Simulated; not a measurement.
TaS2, DFT, PBEsol, PAW with the program's default frozen-core files, scalar-relativistic, run on 2 threads of Arm Neoverse V1 on a shared host.

The cell is COD entry 9007815, as deposited and not checked against the literature; nothing was relaxed. The listed cell was then made from it by scaling, straining or moving an atom.

Command: `dft run input.yaml --threads 2 --pin off --max-ram 8192MiB --backend cpu --events-out ev --progress --plain --runs-dir out`

```yaml
crystal:
  lattice:
    - [3.3140007846, -0.0497100118, -0.0497100118]
    - [-1.7000505253, 2.8948638735, -0.0181951271]
    - [-0.181455, -0.181455, 12.097]
  atoms:
    - { symbol: Ta, position: [0.0, 0.0, 0.25] }
    - { symbol: Ta, position: [0.0, 0.0, 0.75] }
    - { symbol: S, position: [0.3333333333, 0.6666666667, 0.1212] }
    - { symbol: S, position: [0.6666666667, 0.3333333333, 0.6212] }
    - { symbol: S, position: [0.3333333333, 0.6666666667, 0.3788] }
    - { symbol: S, position: [0.6666666667, 0.3333333333, 0.8788] }
kpoints:
  mp_grid: { grid: [7, 7, 2] }
scf:
  occupations: { method: fermi_dirac, width: 0.01 }
hamiltonian:
  xc: pbesol
  pseudopotentials: { kind: paw }
output:
  forces: true
  stress: true
  eigenvalues: true
  efg: { contact_densities: true }
```

(1) How large is the problem that the program sets up?

(2) Estimate the wall time and the peak memory.

(3) And the same cell and mesh by crystal-made all-electron datasets, asked for forces, stress, eigenvalues, efg, on the same hardware?

## Answers

(1) 50 irreducible k-points, 2283 plane waves at Γ, 31 bands.

(2) 7.1 s of wall time for 7 SCF iterations, with a peak of 0.49 GiB. Times on shared machines scatter by tens of per cent.

(3) 46 s, peak memory 1.4 GiB.
